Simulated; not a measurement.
All numbers below come from DFT PBE, scalar-relativistic, plane waves, PAW. All cells share a 420 eV cutoff and Γ-centred k meshes spaced at most 0.3 Å⁻¹ (0.19 for metals, 2π included).

All energies are static (0 K, no zero-point motion). Larger cells and other orderings weren't all tried, so the list isn't exhaustive. For metals, differences of a few meV/atom aren't resolved. Spin–orbit coupling is left out. No run is spin-polarised.

4 distinct structures were compared, and only named types are asked about.

Which is lower for Sr2Bi, the MoSi2 (C11b) or the cubic Laves (C15) structure, and by how much?

The MoSi2 (C11b) structure, by 540 meV/atom. It takes 42.4 Å³/atom against 39.6.

Run times: 8 of the runs behind this (PBE cell relaxation) needed 16 s to 2.8 min of wall time each (median 39 s), on 1 to 4 threads of Arm Neoverse V1 or Intel Xeon 6975P-C (Granite Rapids), where recorded. Some shared hosts; development build.
